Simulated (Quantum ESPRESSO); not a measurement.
# Ti2Ag (P1) in Quantum ESPRESSO: single point with PBEsol

Aim: the single point of Ti2Ag with PBEsol.

All numbers are computed with Quantum ESPRESSO 7.5; they aren't measurements. Logs are shortened: lines on timing, memory, paths and dates and some standing lists are left out, and cuts for length are marked.

## 1. The cell of the first run

The typed cell holds 3 atoms: a = 6.268 Å, b = 6.268 Å, c = 6.268 Å, α = 152.82°, β = 152.82°, γ = 38.81°.

The cell comes from a database or a generator and needn't be the stable form of this composition.

## 2. Single point, PBEsol (atoms moved at random, drawn with an rms of 0.05 Å)

The input, pw.in:

```
&CONTROL
  calculation = 'scf'
  prefix = 'pwscf'
  outdir = './tmp'
  pseudo_dir = './pseudo'
  tprnfor = .true.
  tstress = .true.
  disk_io = 'nowf'
/
&SYSTEM
  ibrav = 0
  nat = 3
  ntyp = 2
  ecutwfc = 56
  ecutrho = 448
  nbnd = 30
  occupations = 'smearing'
  smearing = 'fd'
  degauss = 0.00367493
/
&ELECTRONS
  conv_thr = 6d-10
  electron_maxstep = 120
  mixing_beta = 0.5
/
ATOMIC_SPECIES
Ag   107.8682 ag_pbesol_v1.4.uspp.F.UPF
Ti    47.8670 ti_pbesol_v1.4.uspp.F.UPF
CELL_PARAMETERS angstrom
  -1.4726641200    1.4726641200    5.9119578700
   1.4726641200   -1.4726641200    5.9119578700
   1.4726641200    1.4726641200   -5.9119578700
ATOMIC_POSITIONS crystal
Ag    -0.0070650000   -0.0152620000   -0.0282600000
Ti     0.6793150000    0.6559710000   -0.0019160000
Ti     0.3316580000    0.3192840000   -0.0031100000
K_POINTS automatic
11 11 11 0 0 0
```

Potentials or basis: GBRV 1.5 PBEsol.

Run with:

```sh
$ OMP_NUM_THREADS=1 mpirun -n 2 pw.x -nk 2 -in pw.in > pw.out
```

pw.out:

```text
This program is part of the open-source Quantum ESPRESSO suite
     for quantum simulation of materials; please cite
         "P. Giannozzi et al., J. Phys.:Condens. Matter 21 395502 (2009);
         "P. Giannozzi et al., J. Phys.:Condens. Matter 29 465901 (2017);
         "P. Giannozzi et al., J. Chem. Phys. 152 154105 (2020);
     in publications or presentations arising from this work. More details at

     K-points division:     npool     =       2
     Subspace diagonalization in iterative solution of the eigenvalue problem:
     a serial algorithm will be used

     G-vector sticks info
     --------------------
     sticks:   dense  smooth     PW     G-vecs:    dense   smooth      PW
     Sum        3133    1567    517                55411    19537    3695

     Using Slab Decomposition

     bravais-lattice index     =            0
     lattice parameter (alat)  =      11.8449  a.u.
     unit-cell volume          =     346.0950 (a.u.)^3
     number of atoms/cell      =            3
     number of atomic types    =            2
     number of electrons       =        43.00
     number of Kohn-Sham states=           30
     kinetic-energy cutoff     =      56.0000  Ry
     charge density cutoff     =     448.0000  Ry
     scf convergence threshold =      6.0E-10
     mixing beta               =       0.5000
     number of iterations used =            8  plain     mixing
     Exchange-correlation= SLA  PW   PSX  PSC
                           (   1   4  10   8   0   0   0)

     celldm(1)=  11.844939  celldm(2)=   0.000000  celldm(3)=   0.000000
     celldm(4)=   0.000000  celldm(5)=   0.000000  celldm(6)=   0.000000

     crystal axes: (cart. coord. in units of alat)
               a(1) = (  -0.234947   0.234947   0.943186 )
               a(2) = (   0.234947  -0.234947   0.943186 )
               a(3) = (   0.234947   0.234947  -0.943186 )

     reciprocal axes: (cart. coord. in units 2 pi/alat)
               b(1) = (  0.000000  2.128140  0.530118 )
               b(2) = (  2.128140  0.000000  0.530118 )
               b(3) = (  2.128140  2.128140  0.000000 )

     PseudoPot. # 1 for Ag read from file:
     ag_pbesol_v1.4.uspp.F.UPF
     Pseudo is Ultrasoft + core correction, Zval = 19.0
     Generated by new atomic code, or converted to UPF format
     Using radial grid of  887 points,  6 beta functions with:
                l(1) =   0
                l(2) =   0
                l(3) =   1
                l(4) =   1
                l(5) =   2
                l(6) =   2
     Q(r) pseudized with  6 coefficients,  rinner =    1.300   1.300   1.300
                                                       1.300   1.300

     PseudoPot. # 2 for Ti read from file:
     ti_pbesol_v1.4.uspp.F.UPF
     Pseudo is Ultrasoft + core correction, Zval = 12.0
     Generated by new atomic code, or converted to UPF format
     Using radial grid of  851 points,  6 beta functions with:
                l(1) =   0
                l(2) =   0
                l(3) =   1
                l(4) =   1
                l(5) =   2
                l(6) =   2
     Q(r) pseudized with  6 coefficients,  rinner =    1.000   1.000   1.000
                                                       1.000   1.000

     atomic species   valence    mass     pseudopotential
     Ag               19.00   107.86820     Ag( 1.00)
     Ti               12.00    47.86700     Ti( 1.00)

     No symmetry found

   Cartesian axes

     site n.     atom                  positions (alat units)
         1        Ag     tau(   1) = (  -0.0085655  -0.0047137   0.0055959  )
         2        Ti     tau(   2) = (  -0.0059348   0.0050344   1.2612303  )
         3        Ti     tau(   3) = (  -0.0036379   0.0021765   0.6168927  )

     number of k points=   666  Fermi-Dirac smearing, width (Ry)=  0.0037

     Number of k-points >= 100: set verbosity='high' to print them.

     Dense  grid:    55411 G-vectors     FFT dimensions: (  80,  80,  80)

     Smooth grid:    19537 G-vectors     FFT dimensions: (  60,  60,  60)

     Check: negative core charge=   -0.000005

     Initial potential from superposition of free atoms

     starting charge      40.4999, renormalised to      43.0000

     negative rho (up, down):  2.409E-03 0.000E+00
     Starting wfcs are   33 randomized atomic wfcs

     Self-consistent Calculation

     iteration #  1     ecut=    56.00 Ry     beta= 0.50
     Davidson diagonalization with overlap
     ethr =  1.00E-02,  avg # of iterations =  3.7

     negative rho (up, down):  2.255E-05 0.000E+00

     total energy              =    -482.40262515 Ry
     estimated scf accuracy    <      81.80212105 Ry

     iteration #  2     ecut=    56.00 Ry     beta= 0.50
     Davidson diagonalization with overlap
     ethr =  1.00E-02,  avg # of iterations =  8.2

     negative rho (up, down):  1.069E-04 0.000E+00

     total energy              =    -502.22249769 Ry
     estimated scf accuracy    <     287.83646872 Ry

     iteration #  3     ecut=    56.00 Ry     beta= 0.50
     Davidson diagonalization with overlap
     ethr =  1.00E-02,  avg # of iterations =  5.1

     negative rho (up, down):  5.152E-04 0.000E+00

     total energy              =    -533.96280013 Ry
     estimated scf accuracy    <      19.16258204 Ry

     iteration #  4     ecut=    56.00 Ry     beta= 0.50
     Davidson diagonalization with overlap
     ethr =  1.00E-02,  avg # of iterations =  2.2

     negative rho (up, down):  6.476E-04 0.000E+00

     total energy              =    -534.39187723 Ry
     estimated scf accuracy    <       5.82154847 Ry

     iteration #  5     ecut=    56.00 Ry     beta= 0.50
     Davidson diagonalization with overlap
     ethr =  1.00E-02,  avg # of iterations =  1.2

     negative rho (up, down):  8.216E-04 0.000E+00

     total energy              =    -534.27742858 Ry
     estimated scf accuracy    <       3.15199771 Ry
[... 73 lines left out ...]
     iteration # 14     ecut=    56.00 Ry     beta= 0.50
     Davidson diagonalization with overlap
     ethr =  2.51E-08,  avg # of iterations =  2.0

     negative rho (up, down):  1.280E-03 0.000E+00

     total energy              =    -533.85997551 Ry
     estimated scf accuracy    <       0.00000036 Ry

     iteration # 15     ecut=    56.00 Ry     beta= 0.50
     Davidson diagonalization with overlap
     ethr =  8.47E-10,  avg # of iterations =  2.2

     negative rho (up, down):  1.280E-03 0.000E+00

     total energy              =    -533.85997547 Ry
     estimated scf accuracy    <       0.00000023 Ry

     iteration # 16     ecut=    56.00 Ry     beta= 0.50
     Davidson diagonalization with overlap
     ethr =  5.26E-10,  avg # of iterations =  2.0

     negative rho (up, down):  1.280E-03 0.000E+00

     total energy              =    -533.85997550 Ry
     estimated scf accuracy    <          4.8E-09 Ry

     iteration # 17     ecut=    56.00 Ry     beta= 0.50
     Davidson diagonalization with overlap
     ethr =  1.12E-11,  avg # of iterations =  2.2

     negative rho (up, down):  1.280E-03 0.000E+00

     End of self-consistent calculation

     Number of k-points >= 100: set verbosity='high' to print the bands.

     the Fermi energy is    14.9008 ev

!    total energy              =    -533.85997550 Ry
     estimated scf accuracy    <          2.2E-10 Ry
     smearing contrib. (-TS)   =      -0.00131633 Ry
     internal energy E=F+TS    =    -533.85865917 Ry

     The total energy is F=E-TS. E is the sum of the following terms:
     one-electron contribution =    -225.97555194 Ry
     hartree contribution      =     129.65581434 Ry
     xc contribution           =     -64.37479234 Ry
     ewald contribution        =    -373.16412922 Ry

     convergence has been achieved in  17 iterations

     negative rho (up, down):  1.280E-03 0.000E+00

     Forces acting on atoms (cartesian axes, Ry/au):

     atom    1 type  1   force =     0.00273107    0.00649493   -0.01049139
     atom    2 type  2   force =     0.00093501   -0.00691998    0.01074819
     atom    3 type  2   force =    -0.00366609    0.00042505   -0.00025681

     Total force =     0.018376     Total SCF correction =     0.000060

     Computing stress (Cartesian axis) and pressure

     negative rho (up, down):  1.280E-03 0.000E+00
          total   stress  (Ry/bohr**3)                   (kbar)     P=      -34.92
  -0.00024481   0.00000039  -0.00001226          -36.01        0.06       -1.80
   0.00000039  -0.00024657   0.00000084            0.06      -36.27        0.12
  -0.00001226   0.00000084  -0.00022082           -1.80        0.12      -32.48

=------------------------------------------------------------------------------=
   JOB DONE.
=------------------------------------------------------------------------------=
```

Run time: 36 min. Hardware: 2 MPI ranks of Arm Neoverse V1, shared host; peak memory 1.1 GiB.

What came out:

```yaml
Free_energy: -7263.5350 eV
Pressure: -3.5 GPa
Largest_force: 0.330 eV/Å
Band_gap_on_the_k_mesh: none (metal or under the smearing width)
```

Forces on the atoms (eV/Å):
```
Ag   0.070  0.167 -0.270
Ti   0.024 -0.178  0.276
Ti  -0.094  0.011 -0.007
```
